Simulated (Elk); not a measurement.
# GaSb (F-43m) in Elk: further runs, part 2 of 2

Elk 11.2.3 (patched build). The steps go on from the part before.

### 3 Band structure, TB-mBJ

Contents of elk.in:

```
tasks
  0
  21

xctype
  100 208 12

rgkmax
  8.0

gmaxvr
  14.0

lmaxapw
  9

lmaxo
  8

nrmtscf
  1.5

nempty
  8

epsengy
  1e-05

maxscl
  120

stype
  3

swidth
  0.001837466

mixtype
  1

beta0
  0.15

metagga
  .true.

plot1d
  10 80
  0.0 0.0 0.0
  0.5 0.0 0.5
  0.5 0.25 0.75
  0.375 0.375 0.75
  0.0 0.0 0.0
  0.5 0.5 0.5
  0.625 0.25 0.625
  0.5 0.25 0.75
  0.5 0.5 0.5
  0.375 0.375 0.75

sppath
  './'

avec
  0.00000000000 5.78067221523 5.78067221523
  5.78067221523 0.00000000000 5.78067221523
  5.78067221523 5.78067221523 0.00000000000

atoms
  2
  'Sb.in'
  1
  0.7500000000 0.7500000000 0.7500000000   0.000 0.000 0.000
  'Ga.in'
  1
  0.0000000000 0.0000000000 0.0000000000   0.000 0.000 0.000

ngridk
  8 8 8
```

Contents of Sb.in:

```
 'Sb'                                       : spsymb
 'antimony'                                 : spname
  -51.0000                                  : spzn
   221954.9021                              : spmass
  0.280056E-06    2.4400    44.3358    600    : rminsp, rmt, rmaxsp, nrmt
  17                                        : nstsp
   1   0   1   2.00000  T                   : nsp, lsp, ksp, occsp, spcore
   2   0   1   2.00000  T
   2   1   1   2.00000  T
   2   1   2   4.00000  T
   3   0   1   2.00000  T
   3   1   1   2.00000  T
   3   1   2   4.00000  T
   3   2   2   4.00000  T
   3   2   3   6.00000  T
   4   0   1   2.00000  T
   4   1   1   2.00000  T
   4   1   2   4.00000  T
   4   2   2   4.00000  F
   4   2   3   6.00000  F
   5   0   1   2.00000  F
   5   1   1   1.00000  F
   5   1   2   2.00000  F
   1                                        : apword
    0.1500   0  F                           : apwe0, apwdm, apwve
   0                                        : nlx
   5                                        : nlorb
   0   2                                    : lorbl, lorbord
    0.1500   0  F                           : lorbe0, lorbdm, lorbve
    0.1500   1  F
   1   2                                    : lorbl, lorbord
    0.1500   0  F                           : lorbe0, lorbdm, lorbve
    0.1500   1  F
   2   2                                    : lorbl, lorbord
    0.1500   0  F                           : lorbe0, lorbdm, lorbve
    0.1500   1  F
   2   2                                    : lorbl, lorbord
    0.1500   0  F                           : lorbe0, lorbdm, lorbve
   -1.2137   0  T
   0   2                                    : lorbl, lorbord
    0.1500   0  F                           : lorbe0, lorbdm, lorbve
   -0.4804   0  T
```

Contents of Ga.in:

```
 'Ga'                                       : spsymb
 'gallium'                                  : spname
  -31.0000                                  : spzn
   127097.2539                              : spmass
  0.359211E-06    2.2500    55.5610    500    : rminsp, rmt, rmaxsp, nrmt
  11                                        : nstsp
   1   0   1   2.00000  T                   : nsp, lsp, ksp, occsp, spcore
   2   0   1   2.00000  T
   2   1   1   2.00000  T
   2   1   2   4.00000  T
   3   0   1   2.00000  T
   3   1   1   2.00000  T
   3   1   2   4.00000  T
   3   2   2   4.00000  F
   3   2   3   6.00000  F
   4   0   1   2.00000  F
   4   1   1   1.00000  F
   1                                        : apword
    0.1500   0  F                           : apwe0, apwdm, apwve
   0                                        : nlx
   4                                        : nlorb
   0   2                                    : lorbl, lorbord
    0.1500   0  F                           : lorbe0, lorbdm, lorbve
    0.1500   1  F
   1   2                                    : lorbl, lorbord
    0.1500   0  F                           : lorbe0, lorbdm, lorbve
    0.1500   1  F
   2   2                                    : lorbl, lorbord
    0.1500   0  F                           : lorbe0, lorbdm, lorbve
    0.1500   1  F
   2   2                                    : lorbl, lorbord
    0.1500   0  F                           : lorbe0, lorbdm, lorbve
   -0.7036   0  T
```

Potentials or basis: APW+lo.

The run is started by

```console
> OMP_NUM_THREADS=4 elk
```

INFO.OUT:

```text
┌─────────────────────────┐
│ Elk code version 11.2.3 │
└─────────────────────────┘

All units are atomic (Hartree, Bohr, etc.)

┌─────────────────────────────────────────────────┐
│ Ground-state run starting from atomic densities │
└─────────────────────────────────────────────────┘

Lattice vectors :
   0.000000000       5.780672215       5.780672215
   5.780672215       0.000000000       5.780672215
   5.780672215       5.780672215       0.000000000

Reciprocal lattice vectors :
 -0.5434649357      0.5434649357      0.5434649357
  0.5434649357     -0.5434649357      0.5434649357
  0.5434649357      0.5434649357     -0.5434649357

Unit cell volume      :    386.3358655
Brillouin zone volume :   0.6420584667

Muffin-tin inner radius fraction :   0.1000000000E-01

Nuclei treated as point charges

Species : 1 (Sb)
 parameters loaded from : Sb.in
 name : antimony
 nuclear charge    :   -51.00000000
 electronic charge :    51.00000000
 atomic mass :    221954.9021
 muffin-tin radius :    2.440000000
 number of radial points in muffin-tin :   1797
 inner part over the whole radius :   0.9962310696E-02
 number on inner part of muffin-tin    :   1184
 approximate nuclear radius :   0.8886795689E-04
 number of mesh points to nuclear radius :    438
 atomic positions (lattice), magnetic fields (Cartesian) :
  1 :   0.00000000  0.00000000  0.00000000    0.00000000  0.00000000  0.00000000

Species : 2 (Ga)
 parameters loaded from : Ga.in
 name : gallium
 nuclear charge    :   -31.00000000
 electronic charge :    31.00000000
 atomic mass :    127097.2539
 muffin-tin radius :    2.250000000
 number of radial points in muffin-tin :   1497
 inner part over the whole radius :   0.9934613514E-02
 number on inner part of muffin-tin    :    983
 approximate nuclear radius :   0.7562051033E-04
 number of mesh points to nuclear radius :    349
[... 125 lines left out ...]
 electron kinetic            :      8873.9513297720
 core electron kinetic       :      8573.6044180411
 Coulomb                     :     -17143.607321427
 Coulomb potential           :     -13603.803729521
 nuclear-nuclear             :     -815.95182802223
 electron-nuclear            :     -19065.064082198
 Madelung                    :     -10341.705456666
 xc potential                :     -452.72308212803
 exchange                    :      0.0000000000000
 correlation                 :      0.0000000000000
 electron entropic           :    -0.23192328258160E-04
 total energy                :     -8269.6560148471
[... 10 lines left out ...]
 core                        :    54.00000000
 valence                     :    28.00000000
 interstitial                :    3.055169222
 muffin-tins (core leakage)
  species : 1 (Sb)
   atom 1                    :    49.27948943     (  0.1164275913E-02)
  species : 2 (Ga)
   atom 1                    :    29.66534135     (  0.1024689668E-02)
 total in muffin-tins        :    78.94483078
 total calculated charge     :    81.99789161
 total charge                :    82.00000000
 error                       :   0.2108392371E-02

Tran-Blaha '09 constant c :    1.269711212

RMS change in Kohn-Sham potential (target) :    449.6021760     (   1000000.000    )
Absolute change in total energy (target)   :    36.80727524     (  0.1000000000E-05)

[... 19 loops left out; their totals and residuals stand in TOTENERGY.OUT and RMSDVS.OUT ...]

┌──────────────────┐
│ Loop number : 22 │
└──────────────────┘

Energies :
 Fermi                       :     0.19648472990981
 sum of occupied eigenvalues :     -5056.3381169544
 electron kinetic            :      8830.8708059947
 core electron kinetic       :      8550.6196838498
 Coulomb                     :     -17011.934737147
 Coulomb potential           :     -13553.289407100
 nuclear-nuclear             :     -815.95182802223
 electron-nuclear            :     -18853.586818069
 Madelung                    :     -10235.290033597
 xc potential                :     -333.91951584890
 exchange                    :      0.0000000000000
 correlation                 :      0.0000000000000
 electron entropic           :    -0.35729179774784E-07
 total energy                :     -8181.0639311885
[... 10 lines left out ...]
 core                        :    54.00000000
 valence                     :    28.00000000
 interstitial                :    4.018492737
 muffin-tins (core leakage)
  species : 1 (Sb)
   atom 1                    :    48.69956043     (  0.1744460433E-02)
  species : 2 (Ga)
   atom 1                    :    29.28194683     (  0.1467432238E-02)
 total in muffin-tins        :    77.98150726
 total calculated charge     :    81.99683200
 total charge                :    82.00000000
 error                       :   0.3167995005E-02

Tran-Blaha '09 constant c :    1.203850286

RMS change in Kohn-Sham potential (target) :   0.1456072930E-02 (   1000000.000    )
Absolute change in total energy (target)   :   0.9840732673E-08 (  0.1000000000E-05)

Convergence targets achieved

┌──────────────────┐
│ Loop number : 23 │
└──────────────────┘

Energies :
 Fermi                       :     0.19648472963511
 sum of occupied eigenvalues :     -5056.3381172165
 electron kinetic            :      8830.8708058139
 core electron kinetic       :      8550.6196836925
 Coulomb                     :     -17011.934737174
 Coulomb potential           :     -13553.289407150
 nuclear-nuclear             :     -815.95182802223
 electron-nuclear            :     -18853.586818078
 Madelung                    :     -10235.290033599
 xc potential                :     -333.91951588055
 exchange                    :      0.0000000000000
 correlation                 :      0.0000000000000
 electron entropic           :    -0.35729183253029E-07
 total energy                :     -8181.0639313958
[... 10 lines left out ...]
 core                        :    54.00000000
 valence                     :    28.00000000
 interstitial                :    4.018492734
 muffin-tins (core leakage)
  species : 1 (Sb)
   atom 1                    :    48.69956044     (  0.1744460436E-02)
  species : 2 (Ga)
   atom 1                    :    29.28194683     (  0.1467432234E-02)
 total in muffin-tins        :    77.98150727
 total calculated charge     :    81.99683200
 total charge                :    82.00000000
 error                       :   0.3167995003E-02

Tran-Blaha '09 constant c :    1.203850286

┌──────────────────────────────┐
│ Self-consistent loop stopped │
└──────────────────────────────┘

Warning : core states of species 1 leak from the muffin-tin :   0.1744460436E-02

Warning : core states of species 2 leak from the muffin-tin :   0.1467432234E-02

Wrote STATE.OUT
```

Wall time 3.8 min (4 threads of Intel Xeon at 2.50GHz (Skylake/Cascade Lake), shared host); peak memory 0.27 GiB.

What came out:

```yaml
Band_gap_on_the_k_mesh: 0.92 eV, direct
Band_gap_along_the_path: 0.92 eV, direct
```

Levels at the corners of the path, in eV from the valence-band top:
| point | band 11 | band 12 | band 13 | band 14 | band 15 | band 16 | band 17 | band 18 |
| --- | --- | --- | --- | --- | --- | --- | --- | --- |
| Γ | -11.22 | 0.00 | 0.00 | 0.00 | 0.92 | 3.13 | 3.13 | 3.13 |
| X | -8.84 | -6.42 | -2.45 | -2.45 | 1.38 | 1.73 | 9.29 | 9.29 |
| W | -8.80 | -6.28 | -3.18 | -2.94 | 4.11 | 4.65 | 4.93 | 5.15 |
| K | -8.91 | -6.24 | -3.42 | -2.08 | 1.88 | 4.29 | 7.18 | 7.23 |
| Γ | -11.22 | 0.00 | 0.00 | 0.00 | 0.92 | 3.13 | 3.13 | 3.13 |
| L | -9.63 | -6.03 | -1.09 | -1.09 | 1.03 | 4.06 | 4.06 | 7.17 |
| U | -8.91 | -6.24 | -3.42 | -2.08 | 1.88 | 4.29 | 7.18 | 7.23 |
| W | -8.80 | -6.28 | -3.18 | -2.94 | 4.11 | 4.65 | 4.93 | 5.15 |
| L | -9.63 | -6.03 | -1.09 | -1.09 | 1.03 | 4.06 | 4.06 | 7.17 |
| K | -8.91 | -6.24 | -3.42 | -2.08 | 1.88 | 4.29 | 7.18 | 7.23 |

Caveat: this is a model potential without an energy functional, so only levels have meaning; spin-orbit coupling is left out, which moves the levels of the heavy elements; some core charge leaks from the spheres.

### 4 How close it comes

Step 2. Measured gap of GaSb: 0.811 eV (direct; 4.2 K; a printed reference work, data compilation). This calculation gives 0.00 eV (-0.81 eV). Spin-orbit coupling on Ga, Sb is left out. The value is that of PBEsol, without temperature or zero-point motion. Semilocal functionals fall short of measured gaps as a rule.

Step 3. Measured gap of GaSb: 0.811 eV (direct; 4.2 K; a printed reference work, data compilation). This calculation gives 0.92 eV (+0.11 eV). Spin-orbit coupling on Ga, Sb is left out. The value is that of TB-mBJ, without temperature or zero-point motion.
